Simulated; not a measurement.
**Si2Mo (001): surface energy and levels**

The task, for Si2Mo: cut the (001) surface, relax it and get its surface energy and levels.

Program: an electronic-structure code. Level of theory: DFT PBEsol, scalar-relativistic, plane waves, PAW. These are calculated values, not measurements.

3 further runs of the same task are left out: 1 that didn't finish, 2 set aside as unsound or not needed.

### 1 The system as given

The structure is tetragonal, space group I4/mmm (No. 139). Conventional cell: a = 3.190 Å, b = 3.190 Å, c = 7.821 Å, α = 90.00°, β = 90.00°, γ = 90.00°. Around Si (site symmetry 4mm) lie 5 Si at 2.58 to 2.62 Å and 5 Mo at 2.60 to 2.62 Å. Mo (site symmetry 4/mmm) is surrounded by 10 Si at 2.60 to 2.62 Å.

Structure file:

```cif
data_structure
_symmetry_space_group_name_H-M 'I4/mmm'
_symmetry_Int_Tables_number 139
_cell_length_a 3.1901
_cell_length_b 3.1901
_cell_length_c 7.8214
_cell_angle_alpha 90.000
_cell_angle_beta 90.000
_cell_angle_gamma 90.000
_cell_volume 79.59
loop_
_atom_site_label
_atom_site_type_symbol
_atom_site_symmetry_multiplicity
_atom_site_Wyckoff_symbol
_atom_site_fract_x
_atom_site_fract_y
_atom_site_fract_z
_atom_site_occupancy
Si1 Si 4 e 0.00000 0.00000 0.33506 1
Mo1 Mo 2 a 0.00000 0.00000 0.00000 1
```

It is the result of an earlier relaxation at this level (volume 13.27 Å³/atom; gap on the mesh: none (metal)).

Bulk energy on matching settings, from an earlier run: -2047.4215 eV/atom.

### 2 The (001) slab

Miller indices refer to the conventional cell of the relaxed bulk, I4/mmm (No. 139): a = 3.190 Å, b = 3.190 Å, c = 7.821 Å, α = 90.00°, β = 90.00°, γ = 90.00°.

Cut from the relaxed bulk: a (001) slab, 10.4 Å thick as cut, with 15 Å of vacuum; its outer planes are Si (top) and Si (bottom).

The slab as cut. Its planes from the bottom up:

```csv
plane,atoms per cell,height over the lowest (Å)
1,Si,0.00
2,Mo,1.29
3,Si,2.58
4,Si,3.91
5,Mo,5.20
6,Si,6.49
7,Si,7.82
8,Mo,9.11
9,Si,10.40
```

### 3 Single point on the unrelaxed (001) slab

A dipole layer in the vacuum cancels the field that periodic copies would set up if the slab's two faces differ.

input.yaml

```yaml
crystal:
  lattice:
    - [3.1900701696, 0.0, 0.0]
    - [0.0, 3.1900701696, 0.0]
    - [0.0, 0.0, 25.4015074039]
  atoms:
    - { symbol: Si, position: [0.0, 0.0, 0.295258068] }
    - { symbol: Mo, position: [0.5, 0.5, 0.3460448847] }
    - { symbol: Si, position: [0.0, 0.0, 0.3968317014] }
    - { symbol: Si, position: [0.5, 0.5, 0.4492131833] }
    - { symbol: Mo, position: [0.0, 0.0, 0.5] }
    - { symbol: Si, position: [0.5, 0.5, 0.5507868167] }
    - { symbol: Si, position: [0.0, 0.0, 0.6031682986] }
    - { symbol: Mo, position: [0.5, 0.5, 0.6539551153] }
    - { symbol: Si, position: [0.0, 0.0, 0.704741932] }
basis:
  ecutwfc: 420
kpoints:
  mp_grid: { grid: [11, 11, 1] }
hamiltonian:
  xc: pbesol
scf:
  occupations: { method: gaussian, width: 0.1 }
output:
  forces: true
  stress: true
  eigenvalues: true
  write_density: true
  write_potential: true
  elf: true
  volumetric_format: npy
efield:
  axis: 3
  dipole_correction: true
  ramp_width: 0.04
```

Started as:

```bash
$ dft run input.yaml --threads 1 --pin off --max-ram 2560MiB --backend cpu --events-out ev --progress --plain --runs-dir out
```

The log of the run:

```text
Warning: RAYON_NUM_THREADS=1 ignored (pool sized by the plan → 1); use --threads N
Engine: dft, aarch64-unknown-linux-gnu
Pseudopotentials: kind: paw
Pseudopotential: Si, paw, valence charge 4, recommended cutoff 420 eV (normal), Si.paw
Pseudopotential: Mo, paw, valence charge 14, recommended cutoff 420 eV (normal), Mo.paw
Functional definition: PBEsol
  exchange = pbesol_x
  correlation = pbesol_c
Crystal: 9 atoms, lattice volume = 258.500 Å³
Basis set: ecut = 420 eV, 5077 PW (Γ), exchange–correlation on 48×48×360 points (8 copies of the dense FFT grid, shifted against one another)
Bands: 42, of which v1, the nominal top of the filled ones, is band 33 counted from 1 (32 counted from 0)
Symmetry: 8 space group operations
k-points: 21 of 121
Non-local potential: Si, projectors of the file, l = 0: 2, l = 1: 2, l = 2: 2
Non-local potential: Mo, projectors of the file, l = 0: 3, l = 1: 2, l = 2: 2, l = 3: 1
PAW form: soft (Blöchl's): semilocal exchange-correlation on the pseudo side does not see the compensation charge
PAW frozen core: Si, regenerated for the run's functional, and the local potential with it (the file was generated under x = pbe(κ = 0.804, μ = 0.2195149727645171), c = pbe(β = 0.06672455060314922))
PAW frozen core: Mo, regenerated for the run's functional, and the local potential with it (the file was generated under x = pbe(κ = 0.804, μ = 0.2195149727645171), c = pbe(β = 0.06672455060314922))
PAW one-centre angular grid: Si, 110 points (default); XC on 64 Gauss nodes
PAW one-centre angular grid: Mo, 590 points (default); XC on 64 Gauss nodes
Initial density: superposition of atomic densities (neutral atoms: chi_scale 0, normalization atom), corrected by the library's trained network
Initial wavefunctions: pseudopotential atomic-orbital guess
Functional: x = pbesol(κ = 0.804, μ = 0.12345679012345678), c = pbesol(β = 0.046)
SCF iter   1: F=—  HF=-18423.400654 eV  |F-HF|=—  |Δ(HF+E_count)|=         —  Δρ=4.79e-3  dr2=1.31e-1  ethr=1.77e-3  p=-0.000 e·Å  D=-9.29e-15 V/Å  ΔV_dip=0.00 eV  dr2_dipole=6.90e-11  V_vac-E_F(+/−)=5.04/5.04 eV  ⟨swp⟩=10.6  Hψ=5344  notcnv=0
efield: sawtooth ramp at fractional position 0.9800 (placed from the atoms, in the widest stretch of the axis that holds none; the zero of the levels goes with the place), width 0.0400; the density the first Hamiltonian is built on has a dipole p = -0.000 e·Å; the dipole correction subtracts the counter field D = -9.29e-15 V/Å, which shifts the + side's vacuum level by +0.00 eV against the − side's; the planar-averaged density in the ramp window peaks in size at 3.9e-5 e/Å³
preconditioner: auto → LDOS  [metal: Δε(μ)=0.030 eV  Ē_g=6.587 eV  σ=0.100 eV  W_gap=0.16  n_scr=44 (ndim 8)  ℏωp=15.0 eV  f_vac=0.450  D(μ)=2.49/eV (n_scr^D=10)  β→1.0]
SCF iter   2: F=—  HF=-18423.399713 eV  |F-HF|=—  |Δ(HF+E_count)|=   9.41e-4  Δρ=2.78e-3  dr2=1.15e-1  ethr=1.98e-4  p=-0.000 e·Å  D=-3.19e-7 V/Å  ΔV_dip=0.00 eV  dr2_dipole=1.08e-10  V_vac-E_F(+/−)=4.57/4.57 eV  ⟨swp⟩=2.7  Hψ=1721  notcnv=0  defer=30
SCF iter   3: F=—  HF=-18423.390847 eV  |F-HF|=—  |Δ(HF+E_count)|=   8.87e-3  Δρ=8.62e-4  dr2=9.34e-3  ethr=1.74e-4  p=0.000 e·Å  D=6.98e-8 V/Å  ΔV_dip=-0.00 eV  dr2_dipole=5.19e-10  V_vac-E_F(+/−)=4.61/4.61 eV  ⟨swp⟩=2.1  Hψ=1155  notcnv=0  defer=30
SCF iter   4: F=—  HF=-18423.390139 eV  |F-HF|=—  |Δ(HF+E_count)|=   7.08e-4  Δρ=3.67e-4  dr2=9.11e-4  ethr=1.42e-5  p=0.000 e·Å  D=1.53e-9 V/Å  ΔV_dip=-0.00 eV  dr2_dipole=2.43e-10  V_vac-E_F(+/−)=4.57/4.57 eV  ⟨swp⟩=2.6  Hψ=1332  notcnv=0  defer=30
SCF iter   5: F=—  HF=-18423.389999 eV  |F-HF|=—  |Δ(HF+E_count)|=   1.40e-4  Δρ=1.10e-4  dr2=6.96e-5  ethr=1.38e-6  p=0.000 e·Å  D=6.68e-8 V/Å  ΔV_dip=-0.00 eV  dr2_dipole=5.06e-10  V_vac-E_F(+/−)=4.55/4.55 eV  ⟨swp⟩=2.5  Hψ=1298  notcnv=0  defer=30
SCF iter   6: F=—  HF=-18423.390033 eV  |F-HF|=—  |Δ(HF+E_count)|=   3.38e-5  Δρ=4.62e-5  dr2=9.38e-6  ethr=1.05e-7  p=0.000 e·Å  D=8.50e-8 V/Å  ΔV_dip=-0.00 eV  dr2_dipole=2.67e-12  V_vac-E_F(+/−)=4.55/4.55 eV  ⟨swp⟩=2.3  Hψ=1427  notcnv=0  defer=9
SCF iter   7: F=—  HF=-18423.390035 eV  |F-HF|=—  |Δ(HF+E_count)|=   2.43e-6  Δρ=1.53e-5  dr2=8.13e-7  ethr=1.42e-8  p=0.000 e·Å  D=9.28e-8 V/Å  ΔV_dip=-0.00 eV  dr2_dipole=3.76e-12  V_vac-E_F(+/−)=4.54/4.54 eV  ⟨swp⟩=2.4  Hψ=1346  notcnv=0  defer=9
SCF iter   8: F=-18423.390036 eV  HF=-18423.390036 eV  |F-HF|=6.23e-8  |Δ(HF+E_count)|=   5.83e-7  Δρ=3.46e-6  dr2=6.04e-8  ethr=1.52e-10  p=0.000 e·Å  D=2.27e-8 V/Å  ΔV_dip=-0.00 eV  dr2_dipole=1.78e-11  V_vac-E_F(+/−)=4.54/4.54 eV  ⟨swp⟩=20.2  Hψ=8819  notcnv=0
SCF 1 converged in 8 iterations: F = -18423.390036 eV  dr2 = 6.04e-8
WARN: The output density's exchange-correlation potential varies sharply where the density is thin. Do not read a vacuum level from v_tot or v_xc, or from such a field of the output density. On a cell that repeats whose density bears no net charge and no dipole along the vacuum's axis use v_es (v_loc + v_h of the components); under efield.dipole_correction with no amplitude use v_es + v_field, which holds any external_charges[].barrier, or the levels of the report's work_function block, which leave it out; under a non-zero efield.amplitude the vacuum is tilted and has no level; on a cell that repeats and bears such a dipole with no correction it is tilted too, and efield.dipole_correction with no amplitude gives each side of its ramp a level where efield: is served; in a cell that repeats whose density bears a net charge (total_charge, or a fill off its count) it is curved and has none; of a slab under crystal.periodic whose density bears no net charge use v_es, which has a level on each side, short of where the two are joined; of another it falls or rises all the way out and has none; of a slab beside external_charges read slab_vacuum_level instead, which it has where they leave it neutral. The grid or the basis barely resolves most such structure, and the values can differ between equally converged runs; as a rule a tighter scf.convergence.dr2_threshold does not remove it. Where the density itself ripples (under the LDA too) a higher basis.ecutwfc lessens it. The files hold the spikes' plane waves up to the density's cutoff. Files: v_tot_of_output_density and the like, and their columns of v_z.tsv (output.write_potential); v_xc_of_output_density and the like, and their columns of v_comp_z.tsv (output.write_potential_components). Measured: with its Gaussian average of σ = 0.25 Å subtracted twice, the exchange-correlation potential is over 0.1 eV at 4 of the grid points where the equally averaged density (valence and model cores) is under 1e-3 e/Å³, and 0.153 eV at the most among them, at an averaged density of 7.1e-9 e/Å³. The input density's (outcome.potential() and, of a run that writes arrays, v_tot and v_xc) is over 0.1 eV, so measured, at 343 points of its own thin density, 0.201 eV at the most. See output.write_potential in the manual, Limitations
SCF converged after 8 iterations
Free energy (F): -18423.390036 eV
Harris-Foulkes:  -18423.390036 eV  (|F-HF|=6.23e-8)
Internal energy: -18423.376008 eV  (E = F + TS)
E sigma→0 (E₀):  -18423.383022 eV
Entropy (-TS):   -0.014028 eV (-1.559 meV/atom)
Fermi energy:    4.963348 eV
Dipole field:    D = -0.000005 V/Å  (p = -0.000007 e·Å, saw-weighted, corrected)
Work function:   Φ+ = 4.5411 eV   Φ− = 4.5410 eV
Levels:          The Fermi level and band energies are counted from a zero that moves with the ramp; work functions are not
--- Per-component energies (eV) ---
  E_band       = -842.552894
  E_kinetic    = 1585.423816
  E_local      = -52579.436345  (includes V_loc(G=0)·N_el)
  E_nonlocal   = 587.230038
  E_hartree    = 25496.545025
  E_xc         = -884.654216
  E_vxc        = -978.642571  (∫ρ·V_xc dr)
  E_paw        = -12424.625742  (= ΣΔE_a)
  E_vpaw       = -450.170097  (= ΣTr[D̂ρ^β])
  E_aug_tail   = 0.000113  (compensation charges beyond the density's cutoff)
  E_efield     = 0.000000  (sawtooth field / dipole correction)
  E_vefield    = 0.000000  (∫n·V_field dr)
  E_ewald      = 19795.324041
  E_core_change = 0.817262  (= ΣΔE_core)
  E_smearing   = -0.014028  (= −TS)
  E_closure    = 0.000000  (closes the sum)
  Σ components = -18423.390036   (vs F -18423.390036, Δ=0.00e0)
--- Forces (eV/Å), atoms counted from 1 ---
  atom   1  Si    -0.00000000     0.00000000     0.61124967
  atom   2  Mo     0.00000000     0.00000000    -0.04203465
  atom   3  Si    -0.00000000     0.00000000    -0.30423405
  atom   4  Si    -0.00000000     0.00000000    -0.35787035
  atom   5  Mo     0.00000000     0.00000000     0.00004178
  atom   6  Si    -0.00000000     0.00000000     0.35786674
  atom   7  Si     0.00000000     0.00000000     0.30421195
  atom   8  Mo     0.00000000     0.00000000     0.04199865
  atom   9  Si     0.00000000     0.00000000    -0.61123955
  max |Σ_I F_I| component: 9.81e-6 eV/Å
--- Stress (GPa, compression-positive) ---
       -1.253061       0.000000      -0.000000
        0.000000      -1.253061       0.000000
       -0.000000       0.000000      -2.176422
  P = ⅓ Tr σ = -1.5608 GPa (-15.608 kbar)
--- Band table (eV; the first three rows and the last of 21) ---
  k-point 0: bands = ["-55.4693", "-55.4693", "-55.4610", "-29.6547", "-29.6378", "-29.6329", "-29.5727", "-29.5727", "-29.5669", "-29.5669", "-29.5668", "-29.5668", "-8.0675", "-7.2728", "-5.4438", "-4.6647", "-2.9687", "-0.8487", "-0.2848", "1.6135", "1.8442", "1.9766", "2.7519", "2.7519", "2.7589", "3.1277", "3.4431", "3.4431", "4.4110", "4.4110", "5.5513", "5.6371", "5.6644", "5.7515", "5.7515", "5.9049", "6.0359", "7.1328", "7.1328", "8.2138", "8.2697", "8.2697"]
  k-point 1: bands = ["-55.4678", "-55.4677", "-55.4594", "-29.6517", "-29.6353", "-29.6306", "-29.5945", "-29.5885", "-29.5884", "-29.5706", "-29.5648", "-29.5647", "-7.9405", "-7.1567", "-5.3098", "-4.5643", "-2.8882", "-0.8277", "-0.1929", "1.4541", "1.7016", "1.9934", "2.2269", "2.8248", "2.9057", "3.0421", "3.2711", "3.4719", "4.1999", "4.4453", "4.9382", "5.1079", "5.1388", "5.6235", "5.9155", "6.1990", "6.4849", "6.8901", "7.6595", "7.7824", "8.2682", "8.7562"]
  k-point 2: bands = ["-55.4637", "-55.4637", "-55.4553", "-29.6529", "-29.6475", "-29.6461", "-29.6423", "-29.6280", "-29.6244", "-29.5650", "-29.5592", "-29.5592", "-7.5656", "-6.8156", "-4.9233", "-4.2722", "-2.6774", "-0.8938", "0.0479", "0.6919", "1.0313", "1.9223", "1.9727", "2.7043", "3.0096", "3.0229", "3.0741", "3.4513", "3.7470", "4.2545", "4.2714", "4.4389", "4.6634", "5.5686", "5.8087", "6.2855", "6.7237", "7.0709", "7.2239", "8.0353", "8.4571", "8.6876"]
  k-point 20: bands = ["-55.4322", "-55.4322", "-55.4236", "-29.7962", "-29.7955", "-29.7884", "-29.7882", "-29.7877", "-29.7875", "-29.5873", "-29.5774", "-29.5774", "-4.0635", "-3.8300", "-3.7856", "-1.8864", "-1.3555", "-1.3474", "-0.8499", "-0.2608", "0.0718", "0.6510", "1.1766", "1.3990", "1.5214", "1.5708", "1.6420", "2.6718", "2.8448", "3.2243", "3.4763", "3.5722", "3.8473", "5.1684", "6.2378", "7.0035", "7.3106", "7.4114", "7.5217", "7.9903", "8.7799", "8.7951"]
```

It took 70 s on 1 thread of Arm Neoverse N1, shared host; peak memory 0.49 GiB.

Read from this run: work function 4.54 eV.

Plane-averaged electrostatic potential energy of an electron across the slab, counted from the Fermi level:

(z (Å), V (eV)): (1.69, 4.54), (2.26, 4.54), (2.54, 4.54), (3.10, 4.54), (3.39, 4.54), (3.95, 4.54), (4.52, 4.53), (4.80, 4.52), (5.36, 4.42), (5.64, 4.27), (6.21, 3.28), (6.77, -0.95), (7.06, -5.68), (7.62, -10.84), (7.90, -10.43), (8.47, -14.28), (8.75, -16.34), (9.31, -11.80), (9.88, -10.69), (10.16, -10.78), (10.73, -7.51), (11.01, -8.85), (11.57, -10.93), (12.14, -11.56), (12.42, -14.79), (12.98, -14.79), (13.27, -11.56), (13.83, -10.93), (14.39, -8.85), (14.68, -7.51), (15.24, -10.78), (15.52, -10.69), (16.09, -11.80), (16.65, -16.34), (16.93, -14.28), (17.50, -10.43), (17.78, -10.84), (18.35, -5.68), (18.63, -0.95), (19.19, 3.28), (19.76, 4.28), (20.04, 4.42), (20.60, 4.52), (20.89, 4.53), (21.45, 4.54), (22.01, 4.54), (22.30, 4.54), (22.86, 4.54), (23.14, 4.54), (23.71, 4.54)

Density in a lattice plane of the grid's cell (edges 3.19 and 25.40 Å, at 0.000 of the third edge), which holds Si and Mo.

Ten even steps from '0' (0.00 e/Å³) to '9' (6.32 e/Å³):
```
000000
000000
000000
000000
000000
000000
000000
000000
000000
970007
000000
000000
000000
000000
000000
000000
000000
000000
000000
000000
```
Columns run along the first of these edges and rows up along the second, over one cell in 6 and 20 even steps from the bottom left corner. Atoms in the plane (fractional): Si at (0.00, 0.30), Si at (0.00, 0.40), Mo at (0.00, 0.50), Si at (0.00, 0.60), Si at (0.00, 0.70).

ELF in the same plane.

Values, 12 rows by 6 columns:
```
0.00 0.00 0.00 0.00 0.00 0.00
0.01 0.01 0.00 0.00 0.00 0.01
0.93 0.88 0.50 0.13 0.50 0.88
0.47 0.54 0.48 0.36 0.48 0.54
0.45 0.52 0.35 0.12 0.35 0.52
0.23 0.69 0.17 0.34 0.17 0.69
0.45 0.52 0.35 0.12 0.35 0.52
0.47 0.54 0.48 0.36 0.48 0.54
0.93 0.88 0.50 0.13 0.50 0.88
0.01 0.01 0.00 0.00 0.00 0.01
0.00 0.00 0.00 0.00 0.00 0.00
0.00 0.00 0.00 0.00 0.00 0.00
```
Columns run along the first of these edges and rows up along the second, over one cell in 6 and 12 even steps from the bottom left corner. Atoms in the plane (fractional): Si at (0.00, 0.30), Si at (0.00, 0.40), Mo at (0.00, 0.50), Si at (0.00, 0.60), Si at (0.00, 0.70).

Both are smooth fields of the valence electrons: close to the nuclei they are not physical.

The highest ELF values outside the cores: 0.93 beside Si, off the lines to its neighbours, 1.0 Å from Si; 0.78 in the shell around Si, 0.8 Å from Si; 0.77 on the Si–Mo line, 0.9 Å from Si.

### 4 Variant: ecutwfc 25.7 Ry

input.yaml, as its differences from that of step 3:

```diff
@@ -16,3 +16,3 @@
 basis:
-  ecutwfc: 420
+  ecutwfc: "25.7 Ry"
 kpoints:
@@ -25,8 +25,4 @@
   forces: true
+  eigenvalues: true
   stress: true
-  eigenvalues: true
-  write_density: true
-  write_potential: true
-  elf: true
-  volumetric_format: npy
 efield:
```

Started as:

```bash
$ dft run input.yaml --threads 1 --pin off --max-ram 2560MiB --backend cpu --events-out ev --progress --plain --runs-dir out
```

The log of the run (excerpt; [...] marks lines left out):

```text
Warning: basis.ecutwfc = 349.6663132609458 eV is below the records' recommended 420 eV, and the density's cutoff is lower with it unless basis.ecutrho_ratio is high enough to keep the records' density cutoff: compare with a run at a higher cutoff
Warning: RAYON_NUM_THREADS=1 ignored (pool sized by the plan → 1); use --threads N
[...]
[... 4 set-up lines as earlier in the session ...]
[...]
  atom   2  Mo    -0.00000000     0.00000000    -0.04335441
  atom   3  Si    -0.00000000     0.00000000    -0.30396446
  atom   4  Si     0.00000000     0.00000000    -0.35792067
  atom   5  Mo    -0.00000000     0.00000000    -0.00005068
  atom   6  Si     0.00000000     0.00000000     0.35792500
  atom   7  Si    -0.00000000     0.00000000     0.30399148
  atom   8  Mo    -0.00000000     0.00000000     0.04339778
[...]
--- Stress (GPa, compression-positive) ---
       -1.235241       0.000000       0.000000
        0.000000      -1.235241       0.000000
        0.000000       0.000000      -2.152252
  P = ⅓ Tr σ = -1.5409 GPa (-15.409 kbar)
--- Band table (eV; the first three rows and the last of 21) ---
[...]
```

It took 39 s on 1 thread of Arm Neoverse N1, shared host; peak memory 0.41 GiB.

```csv
run,ending,energy change,gap (eV),force (eV/Å),cycles,time
step 3,converged,0,0.00,0.61,8,70 s
variant,converged,+3.5 meV/atom,0.00,0.61,8,39 s
```

Changing the cutoff moves the energy by +3.5 meV/atom. The lower cutoff gives the higher energy: the smaller basis describes the state less well. The log warns that the cutoff is under what these potentials recommend, so the shift is basis error. The variant is not converged in its settings.

[end of part 1 of 3]
